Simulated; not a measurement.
**From InAs to InP**

These are results of an electronic-structure code, DFT PBE+D3(BJ), scalar-relativistic, plane waves, PAW, not measurements. All cells share a 420 eV cutoff and Γ-centred k meshes spaced at most about 0.3 Å⁻¹ (about 0.25 or finer for metals, 2π included). No spin polarisation.

Energies over the elements count from the elements' standard structures at the same level, with no fitted energy shifts. The references include black phosphorus.

InAs in the zinc blende type (F-43m (No. 216); COD) has a = 6.112 Å, 28.54 Å³/atom, shortest distance 2.65 Å (In–As), formation energy -0.18 eV/atom, no gap on its mesh:

Space group F-43m (No. 216). a = 6.112 Å, b = 6.112 Å, c = 6.112 Å, α = 90.00°, β = 90.00°, γ = 90.00°
| atom | site | symmetry | x | y | z |
| --- | --- | --- | --- | --- | --- |
| In | 4d | -43m | 0.2500 | 0.2500 | 0.7500 |
| As | 4a | -43m | 0.0000 | 0.0000 | 0.0000 |

Problem. Predict cell, gap and energy of InP in the same type.

Solution. InP (Materials Project, matches COD) has a = 5.894 Å, 25.59 Å³/atom, shortest distance 2.55 Å (In–P), formation energy -0.20 eV/atom, a gap of 0.62 eV on its mesh. The volume per atom changes by -10.3 % and the formation energy by -0.02 eV/atom (from unrounded values). The gap opens. The covalent radius goes from 1.19 Å (As) to 1.07 Å (P), a change of -0.12 Å, and the nearest contact of that site goes from 2.65 Å (As–In) to 2.55 Å (P–In); the electronegativity goes from 2.18 to 2.19.

Space group F-43m (No. 216). a = 5.894 Å, b = 5.894 Å, c = 5.894 Å, α = 90.00°, β = 90.00°, γ = 90.00°
```
atom  site  symmetry       x       y       z
  In    4a      -43m  0.0000  0.0000  0.0000
   P    4c      -43m  0.2500  0.2500  0.2500
```

Kohn–Sham gaps at this level usually fall short of measured ones. The zero gap of InAs F-43m may come from the functional, which often closes small gaps. A negative formation energy doesn't yet make a cell stable against other compositions.

Replacing As with P contracts the lattice mainly through anion size: the In–anion contact shortens from 2.65 to 2.55 Å, close to the change in covalent radius, while the nearly equal electronegativities give little reason to expect a large change in bond polarity. The gap opening fits the same picture. The conduction-band minimum at Γ is an antibonding combination of In and anion s states, which the shorter bond pushes up, and the deep 4s level of As probably helps keep it low in InAs.

InAs is in reality a direct narrow-gap semiconductor, so the contrast is one of gap size, not of metal against semiconductor; the likely cause of the missing gap is that PBE places this s-like band too low relative to the anion p valence band. The formation energies differ by only -0.02 eV/atom, and because each also contains the cohesion of elemental As or P, they don't measure the relative strength of the In–As and In–P bonds directly.
